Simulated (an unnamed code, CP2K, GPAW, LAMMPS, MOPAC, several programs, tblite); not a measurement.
# What cheap methods get right for Zn2SeS

Zn2SeS is computed with 12 methods, up to r2SCAN.

Method: no spin polarisation, static lattice; gaps from single points on the cell relaxed beforehand with r²SCAN, in LAMMPS, MOPAC, tblite, CP2K, GPAW, the unnamed code (versions at each run).

**1. Starting point**

It takes space group P-4m2 (No. 115, tetragonal). Conventional cell: a = 3.909 Å, b = 3.909 Å, c = 5.523 Å, α = 90.00°, β = 90.00°, γ = 90.00°. Zn (site symmetry 2mm) has 2 S at 2.35 Å and 2 Se at 2.43 Å as nearest neighbours. Se (site symmetry -4m2) has 4 Zn at 2.43 Å as nearest neighbours. S (site symmetry -4m2) is surrounded by 4 Zn at 2.35 Å.

Coordinates:

```
CELL_PARAMETERS angstrom
3.90908 0.00000 0.00000
0.00000 3.90908 0.00000
0.00000 0.00000 5.52265
ATOMIC_POSITIONS crystal
Zn 0.50000 0.00000 0.76291
Zn 0.00000 0.50000 0.23709
Se 0.00000 0.00000 0.50000
S 0.50000 0.50000 0.00000
```

The structure type (database structure) is imposed and need not be the compound's stable one.

**Question.** The methods are CdTeZnSeHgS0.sw, PM6, PM7, GFN1-xTB (tblite), GFN2-xTB (tblite), PBE/DZVP, PBE/single-zeta, PBE/SZV, coarse PBE, GLLB-SC, PBE, r2SCAN. What gap does r2SCAN give on this cell, and which other methods (full PBE left aside) come nearest to r2SCAN and farthest in gap, volume and bulk modulus?

| quantity | value |
| --- | --- |
| r2SCAN | gap 2.17 eV, 21.10 Å³/atom, B₀ 72 GPa |
| gap: nearest and farthest of the other methods | PM7 (+0.17 eV), GFN1-xTB (tblite) (-2.17 eV) |
| volume: nearest and farthest of the other methods | CdTeZnSeHgS0.sw (+1.8 %), GFN2-xTB (tblite) (+8.6 %) |
| bulk modulus: nearest and farthest of the other methods | PBE/DZVP (-8 %), GFN2-xTB (tblite) (-44 %) |

What this shows: For the gap, of the 9 methods compared (full PBE left aside), PM7 comes nearest to r2SCAN and GFN1-xTB (tblite) is farthest. Among the 5 methods compared for the volume (full PBE left aside), CdTeZnSeHgS0.sw is nearest to r2SCAN and GFN2-xTB (tblite) farthest. Among the 5 methods compared for the bulk modulus (full PBE left aside), PBE/DZVP is nearest to r2SCAN and GFN2-xTB (tblite) farthest. Classical potentials are fitted to lattice constants of common crystals, so a close volume there is built in, not predicted. A minimal basis or a coarse cutoff and mesh shifts results by its own error, so closeness to r2SCAN can be chance. Cluster runs see only the k-points that fold onto the zone centre, so their gaps can miss the band edges. GLLB-SC is compared with its derivative discontinuity added. No volume is given for PM6, GFN1-xTB (tblite), PBE/single-zeta, coarse PBE, which can hide a larger miss. CPU times: 30 s (r2SCAN). GFN1-xTB (tblite) disagrees with r2SCAN even on whether there is a gap. r2SCAN is a yardstick, not the truth: it usually gives gaps below the measured ones.

Hardware for the timed runs behind this: 1 to 2 threads of Arm Neoverse V1. The hosts were shared with other jobs. The unnamed code was a development build.
